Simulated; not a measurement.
A plane-wave DFT run (scalar-relativistic PAW potentials unless the input names others): input and command.

```yaml
crystal:
  lattice:
    - [0.0, 2.8387418917, 2.8387418917]
    - [2.8387418917, 0.0, 2.8387418917]
    - [2.8387418917, 2.8387418917, 0.0]
  atoms:
    - { symbol: Ge, position: [0.0, 0.0, 0.0] }
    - { symbol: Ge, position: [0.25, 0.25, 0.25] }
basis:
  ecutwfc: 420
kpoints:
  mp_grid: { grid: [14, 14, 14] }
hamiltonian:
  xc: pbesol
scf:
  occupations: { method: fermi_dirac, width: 0.15 }
  mixing: { algorithm: anderson, beta: 0.005, ndim: 1 }
  max_iter: 60
output:
  forces: true
  eigenvalues: true
  stress: true
```

```bash
dft run input.yaml --threads 1 --pin off --max-ram 4096MiB --backend cpu --events-out ev --progress --plain --runs-dir out
```

Abridged log:
```
Basis set: ecut = 420 eV, 893 PW (Γ), exchange–correlation on 54×54×54 points (8 copies of the dense FFT grid, shifted against one another)
Bands: 18, of which v1, the nominal top of the filled ones, is band 14 counted from 1 (13 counted from 0)
Symmetry: 48 space group operations
k-points: 104 of 2744
SCF iter   1: F=—  HF=-8506.998141 eV  |F-HF|=—  |Δ(HF+E_count)|=         —  Δρ=2.76e-3  dr2=4.20e-3  ethr=1.77e-3  ⟨swp⟩=5.3  Hψ=8566  notcnv=0
SCF iter   2: F=—  HF=-8506.997315 eV  |F-HF|=—  |Δ(HF+E_count)|=   8.26e-4  Δρ=3.02e-3  dr2=4.42e-3  ethr=1.50e-5  ⟨swp⟩=1.5  Hψ=3201  notcnv=0
SCF iter   3: F=—  HF=-8506.997300 eV  |F-HF|=—  |Δ(HF+E_count)|=   1.48e-5  Δρ=3.00e-3  dr2=4.38e-3  ethr=1.50e-5  ⟨swp⟩=1.0  Hψ=1872  notcnv=0
SCF iter   4: F=—  HF=-8506.997289 eV  |F-HF|=—  |Δ(HF+E_count)|=   1.12e-5  Δρ=2.98e-3  dr2=4.35e-3  ethr=1.50e-5  ⟨swp⟩=1.0  Hψ=1872  notcnv=0
SCF iter   5: F=—  HF=-8506.997278 eV  |F-HF|=—  |Δ(HF+E_count)|=   1.10e-5  Δρ=2.97e-3  dr2=4.32e-3  ethr=1.50e-5  ⟨swp⟩=1.0  Hψ=1872  notcnv=0
SCF iter   6: F=—  HF=-8506.997268 eV  |F-HF|=—  |Δ(HF+E_count)|=   1.00e-5  Δρ=2.96e-3  dr2=4.29e-3  ethr=1.50e-5  ⟨swp⟩=1.0  Hψ=1872  notcnv=0
SCF iter   7: F=—  HF=-8506.997258 eV  |F-HF|=—  |Δ(HF+E_count)|=   1.04e-5  Δρ=2.94e-3  dr2=4.27e-3  ethr=1.50e-5  ⟨swp⟩=1.0  Hψ=1872  notcnv=0
SCF iter   8: F=—  HF=-8506.997248 eV  |F-HF|=—  |Δ(HF+E_count)|=   1.01e-5  Δρ=2.93e-3  dr2=4.24e-3  ethr=1.50e-5  ⟨swp⟩=1.0  Hψ=1872  notcnv=0
   ...
SCF iter  30: F=—  HF=-8506.997070 eV  |F-HF|=—  |Δ(HF+E_count)|=   6.37e-6  Δρ=2.67e-3  dr2=3.70e-3  ethr=1.33e-5  ⟨swp⟩=1.0  Hψ=1872  notcnv=0
SCF iter  31: F=—  HF=-8506.997064 eV  |F-HF|=—  |Δ(HF+E_count)|=   6.14e-6  Δρ=2.66e-3  dr2=3.67e-3  ethr=1.32e-5  ⟨swp⟩=1.0  Hψ=1872  notcnv=0
SCF iter  32: F=—  HF=-8506.997050 eV  |F-HF|=—  |Δ(HF+E_count)|=   1.40e-5  Δρ=2.64e-3  dr2=3.65e-3  ethr=3.57e-6  ⟨swp⟩=1.0  Hψ=4160  notcnv=0
Mixer restart at iter 32: flushing history
iteration 32: the SCF's residuals had fallen too slowly under its mixing. It goes on by minimising its free energy, and can end on another state than longer mixing would; under `scf.algorithm: density_mixing` no SCF does so, but by `scf.convergence.dm_fallback`
SCF iter  33: F=—  HF=-8506.997102 eV  |F-HF|=—  |Δ(HF+E_count)|=   5.24e-5  Δρ=9.36e-4  dr2=3.39e-4  ethr=3.57e-6  ⟨swp⟩=3.0  Hψ=14860  notcnv=0
SCF iter  34: F=—  HF=-8506.996732 eV  |F-HF|=—  |Δ(HF+E_count)|=   3.70e-4  Δρ=2.33e-4  dr2=1.07e-5  ethr=1.21e-6  ⟨swp⟩=2.9  Hψ=8622  notcnv=0
SCF iter  35: F=—  HF=-8506.996720 eV  |F-HF|=—  |Δ(HF+E_count)|=   1.16e-5  Δρ=1.15e-5  dr2=1.08e-7  ethr=3.57e-10  ⟨swp⟩=4.1  Hψ=7717  notcnv=0
SCF iter  36: F=-8506.996720 eV  HF=-8506.996720 eV  |F-HF|=1.31e-10  |Δ(HF+E_count)|=   2.83e-8  Δρ=4.83e-7  dr2=7.00e-11  ethr=3.57e-10  ⟨swp⟩=2.0  Hψ=5620  notcnv=0
SCF iter  37: F=-8506.996720 eV  HF=-8506.996720 eV  |F-HF|=1.35e-10  |Δ(HF+E_count)|=  1.82e-12  Δρ=4.85e-7  dr2=7.06e-11  ethr=1.00e-12  ⟨swp⟩=1.0  Hψ=5684  notcnv=0
SCF 1 converged in 37 iterations: F = -8506.996720 eV  dr2 = 7.06e-11
SCF converged after 37 iterations
Free energy (F): -8506.996720 eV
Harris-Foulkes:  -8506.996720 eV  (|F-HF|=1.35e-10)
Internal energy: -8506.988886 eV  (E = F + TS)
E sigma→0 (E₀):  -8506.992803 eV
Entropy (-TS):   -0.007834 eV (-3.917 meV/atom)
Fermi energy:    8.368469 eV
--- Forces (eV/Å), atoms counted from 1 ---
  atom   1  Ge     0.00000000     0.00000000     0.00000000
  atom   2  Ge     0.00000000     0.00000000     0.00000000
--- Stress (GPa, compression-positive) ---
       -0.000433       0.000000       0.000000
        0.000000      -0.000433       0.000000
        0.000000       0.000000      -0.000433
  P = ⅓ Tr σ = -0.0004 GPa (-0.004 kbar)
```

One setting here is unusual or wrong in general: mixing far too weak (scf.mixing: not typed → {"algorithm": "anderson", "beta": 0.005, "ndim": 1}). For this cell it did little harm to the result: the run converged in 37 SCF iterations with an energy at zero smearing within 0.01 meV/atom of the reference's, pressure 0.00 GPa, largest force 0.000 eV/Å, no gap on the mesh. A reference run on usual settings, whose relaxation ended at this geometry, converged, and the end of its own relaxation has pressure 0.00 GPa, largest force 0.000 eV/Å, no gap on the mesh.

The run took 17 s on 1 thread of Intel(R) Xeon(R) Platinum 8488C (Sapphire Rapids), on a shared host, peak memory 0.52 GiB.